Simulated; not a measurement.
Crystal: ScTe.

```
Te Sc
1.0
     4.12200    0.00000    0.00000
    -2.06100    3.56976    0.00000
     0.00000    0.00000    6.73500
Te Sc
2 2
Direct
  0.66667 0.33333 0.75000
  0.33333 0.66667 0.25000
  0.00000 0.00000 0.50000
  0.00000 0.00000 0.00000
```

```yaml
Program: an electronic-structure code
Task: single point
Functional: PBE
Potentials_or_basis: built-in PAW
Cutoff: "420 eV (not typed: the program's choice for these potentials)"
k_mesh: 8 × 8 × 4
Occupations: fermi-dirac, width 0.05 eV
Spin: no spin polarisation
```

On this cell: pressure 2.9 GPa; largest force under 0.003 eV/Å; band gap on the k mesh none (metal or under the smearing width).

The same run follows on a disturbed copy (atoms moved at random, drawn with an rms of 0.05 Å):

```
Te Sc
1.0
     4.12200    0.00000    0.00000
    -2.06100    3.56976    0.00000
     0.00000    0.00000    6.73500
Te Sc
2 2
Direct
  0.66142 0.33105 0.75545
  0.33520 0.66607 0.25036
  0.00257 0.99213 0.49340
  0.01068 0.01572 0.00298
```

Question: What changes?

Answer: The energy (extrapolated to zero smearing) moves by +9.6 meV/atom; pressure 3.1 GPa; largest force 0.532 eV/Å; band gap on the k mesh none (metal or under the smearing width).

Forces in eV/Å, atoms in the order of the input:
```
Te   0.218  0.148 -0.332
Te   0.051  0.098 -0.003
Sc  -0.170  0.170  0.474
Sc  -0.099 -0.416 -0.140
```

Stress tensor (GPa, compression positive):
```
 2.62  0.19 -0.13
 0.19  2.44  0.11
-0.13  0.11  4.24
```

Of two timed runs behind this (PBE single point; inputs of 4 atoms), the shorter took 2.7 s of wall time and the longer 18 s, on 2 threads of Arm Neoverse V2. Launch command: `dft run input.yaml --threads 2 --pin off --max-ram 5120MiB --backend cpu --events-out ev --progress --plain --runs-dir out`. The hosts were shared, so the times are rough. The program was a development build.
